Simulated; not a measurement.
How settings move the G0W0 gap of ZrSeS (P3m1)

A 3-atom cell of ZrSeS (P3m1) from a materials database, relaxed with r2SCAN+rVV10; one-shot G0W0 without spin-orbit coupling. No spin polarisation and no zero-point or thermal motion.

```cif
data_structure
_symmetry_space_group_name_H-M 'P3m1'
_symmetry_Int_Tables_number 156
_cell_length_a 3.7308
_cell_length_b 3.7308
_cell_length_c 6.0270
_cell_angle_alpha 90.000
_cell_angle_beta 90.000
_cell_angle_gamma 120.000
_cell_volume 72.65
loop_
_atom_site_label
_atom_site_type_symbol
_atom_site_symmetry_multiplicity
_atom_site_Wyckoff_symbol
_atom_site_fract_x
_atom_site_fract_y
_atom_site_fract_z
_atom_site_occupancy
Zr1 Zr 1 c 0.66667 0.33333 0.01278 1
Se1 Se 1 b 0.33333 0.66667 0.74409 1
S1 S 1 a 0.00000 0.00000 0.24313 1
```

Gaps are read over the mesh points alone. G0W0 values are finite-basis, finite-mesh values.
```
 start       potentials      frequency model   mesh  empty bands  screening cutoff (eV)  Kohn-Sham gap (eV)  G0W0 gap (eV)       rough cost
r2SCAN              PAW  contour deformation  6×6×2          118                     80                0.92           1.36  90 core-seconds
r2SCAN              PAW  contour deformation  6×6×2          273                    140                0.92           1.47   7 core-minutes
r2SCAN              PAW  contour deformation  6×6×2          502                    210                0.92           1.51  30 core-minutes
 HSE06              PAW  contour deformation  6×6×2          273                    140                1.31           1.64  10 core-minutes
   LDA              PAW  contour deformation  6×6×2          273                    140                0.50           1.31   7 core-minutes
   PBE              PAW  contour deformation  6×6×2          273                    140                0.60           1.38   7 core-minutes
r2SCAN              PAW     Godby-Needs pole  6×6×2          273                    140                0.92           1.42   7 core-minutes
r2SCAN              PAW  contour deformation  6×6×4          118                     80                0.92           1.37   4 core-minutes
r2SCAN  norm-conserving  contour deformation  6×6×2          273                    140                0.92           1.45  13 core-minutes
```

Over the mesh points the r2SCAN gap of 0.92 eV becomes a quasiparticle gap of 1.51 eV (Γ to L), a change of +0.59 eV. Renormalisation factors Z lie between 0.70 and 0.75.

Raising bands and cutoff together moves the gap by +0.11 eV (80 to 140 eV), then +0.04 eV (140 to 210 eV); the last step is still large, so the basis limit isn't reached. Starting from HSE06 (1.31 eV against r2SCAN's 0.92 eV) gives 1.64 eV, +0.17 eV from G0W0@r2SCAN at the same screening cutoff. Starting from LDA (0.50 eV against r2SCAN's 0.92 eV) gives 1.31 eV, -0.16 eV from G0W0@r2SCAN at the same screening cutoff. Starting from PBE (0.60 eV against r2SCAN's 0.92 eV) gives 1.38 eV, -0.09 eV from G0W0@r2SCAN at the same screening cutoff. The Godby-Needs plasmon pole differs from contour deformation by -0.05 eV. A 6×6×4 mesh in place of 6×6×2 changes the opening over r2SCAN by 0.00 eV (the gap on the mesh by +0.01 eV). Norm-conserving potentials (wave cutoff 1230 eV against 500 eV) shift the quasiparticle gap by -0.02 eV and the r2SCAN gap by 0.00 eV. r2SCAN runs take a wave cutoff of 500 eV.

Hardware for the timed runs behind this: 2 threads of Arm Neoverse V2. The hosts were shared with other jobs. The program was a development build.
